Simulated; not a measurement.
Runs of the program on CuPd (Skaergaardite). It takes space group Pm-3m (No. 221, cubic). The conventional cell has a = 2.988 Å, b = 2.988 Å, c = 2.988 Å, α = 90.00°, β = 90.00°, γ = 90.00°. Pd (site symmetry m-3m) has 8 Cu at 2.59 Å as nearest neighbours. Around Cu (site symmetry m-3m) lie 8 Pd at 2.59 Å.

```tsv
task	level	cell	pressure (GPa)
band structure	r2SCAN	as given	-1.3
band structure	LDA	as given	(a)
single point	PBEsol	strain_shear_xy = 0	-4.6
band structure	PBEsol	as given	-4.6
```

Alike in all rows: potentials or basis all-electron LAPW, scalar-relativistic; no spin polarisation; k mesh 9 × 9 × 9; cutoff (eV) 296; smearing fermi-dirac 0.05 eV; basis error allowed 0.001 eV/atom.

Question: Fill in the values left out.

Answer: (a) -10.5.

Run times: 4 timed runs behind this (inputs of 2 atoms) took 12 to 18 s of wall time each, on one thread of Arm Neoverse V2. The hosts were shared, and the program was a development build.
